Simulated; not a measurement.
**Point defect: H interstitial in WS2**

The calculation used DFT PBE, scalar-relativistic, plane waves, PAW. (420 eV cutoff, 2×2×2 k-mesh, shifted by half a step, Gaussian smearing of 0.01 eV, collinear spin in charge 0 alone)

Host crystal, relaxed:

```
CELL_PARAMETERS angstrom
1.59387 0.92022 7.47445
-1.59387 0.92022 7.47445
0.00000 -1.84045 7.47445
ATOMIC_POSITIONS crystal
W 0.00068 0.00068 0.00068
S 0.40407 0.40407 0.40407
S 0.26395 0.26395 0.26395
```

Supercell of 48 atoms, rows in host cell vectors: 1 1 -3; 1 -3 1; -3 1 1. Atoms relax at the host's cell, keeping the symmetry that the supercell leaves at the site. The cell is small, so energies carry finite-size errors of tenths of an eV. The host's Kohn–Sham gap is 1.64 eV. Atoms are taken from and returned to the elements' standard states. Charged cells are corrected for image charges with the computed static dielectric tensor (mean 8.8) and aligned with the host's potential at far atoms (alignment terms reach 0.13 eV). No band-filling term is added, and the Fermi level counts from the host's valence band top.

Spin-orbit coupling is left out, which matters for the bands and energies of heavy elements.

Defect: H interstitial at (0.812, 0.844, 0.844) of the host cell.

(1) What is the formation energy of the neutral defect?

(2) Does the neutral defect carry a moment, and how do its surroundings relax?

(3) Charges +1, 0, -1 were computed. Which is stable where in the gap?

Results:

(1) 2.13 eV.

(2) It changes the cell's moment by 1.00 μB. The nearest neighbours before are 2 S at 2.81 Å, 1 S at 2.82 Å, 3 S at 2.87 Å; after relaxation the atoms near the site are 2 S at 1.79 Å, 1 S at 2.54 Å, 1 W at 2.86 Å, 2 W at 3.29 Å, 1 S at 3.31 Å; the largest move is 1.30 Å.

(3) Among the charges computed the stable one is +1 at the valence band top, changing to 0 at 0.92 eV, changing to -1 at 1.16 eV. Other sites of the defect weren't tried. Levels between neighbouring charges: (+1/0) 0.92 eV, (0/-1) 1.16 eV.

Cost: 6 of the runs behind this needed 3.5 s to 3.3 min of wall time each (median 20 s), on 1 to 10 threads of various Intel Xeon processors (where recorded). Of these: PBE single point (48 atoms), 14 s on 4 threads; PBE relaxation (2 runs, 49 atoms), 87 s to 3.3 min each on 4 threads. Launch command of the longest: `dft run input.yaml --threads 4 --pin off --max-ram 10240MiB --backend cpu --events-out ev --progress --plain --runs-dir out`. Each time covers all that its run computed. Some machines were shared, so the times are rough. The program was a development build.
